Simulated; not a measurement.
## MnNi3 under changes of volume

One of the cells (11.596 Å³/atom); the others are scaled copies at fixed shape and fractional positions:

```
Ni Mn
1.0
     3.59300    0.00000    0.00000
     0.00000    3.59300    0.00000
     0.00000    0.00000    3.59300
Ni Mn
3 1
Direct
  0.50000 0.50000 0.00000
  0.50000 0.00000 0.50000
  0.00000 0.50000 0.50000
  0.00000 0.00000 0.00000
```

* Program: an electronic-structure code
* Functional: PBEsol
* Potentials or basis: all-electron LAPW, scalar-relativistic
* Cutoff: 273 eV (chosen from the basis error)
* Basis error allowed: 0.002 eV/atom
* k mesh: 7 × 7 × 7
* Occupations: fermi-dirac, width 0.05 eV
* Spin: collinear spin, ferromagnetic start
* Starting moments: [1.0, 1.0, 1.0, 4.0] μB

| volume (Å³/atom) | energy over the lowest point (meV/atom) | pressure (GPa) | moment (μB per cell) |
| --- | --- | --- | --- |
| 10.900 | 0.00 | -2.8 | 4.57 |
| 11.132 | 6.75 | -6.6 | 4.66 |
| 11.364 | 18.72 | -10.0 | 4.74 |
| 11.596 | ? | ? | ? |
| 11.828 | 55.96 | -15.7 | 4.88 |
| 12.060 | 80.28 | -18.0 | 4.95 |
| 12.292 | 107.81 | -20.0 | 5.00 |

Task: What does the run at 11.596 Å³/atom give?

Result: Energy over the lowest point 35.28 meV/atom; pressure -13.0 GPa; moment 4.82 μB per cell.

Worked out: A Birch-Murnaghan fit of order 3 (a polynomial in V^(-2/3)) to the other rows has its minimum at 10.75 Å³/atom, just outside them, with B0 = V·E''(V) = 202 GPa and B' = 4.5. It gives 35.29 meV/atom at 11.596 Å³/atom, against the run's 35.28, and -dE/dV = -12.9 GPa, against -13.0. A parabola through the other rows of the moment, of slope 0.309 μB per Å³/atom there, gives 4.81 μB, against the run's 4.82.

Energies are extrapolated to zero smearing.

Run times: 7 timed runs behind this (PBEsol single point; inputs of 4 atoms) took 6 to 6.8 s of wall time each (median 6.3 s), on 4 threads of Intel Xeon 6975P-C (Granite Rapids). Launch command: `dft run input.yaml --threads 4 --pin off --max-ram 12288MiB --backend cpu --events-out ev --progress --plain --runs-dir out`. The hosts were shared with other jobs. The program was a development build.
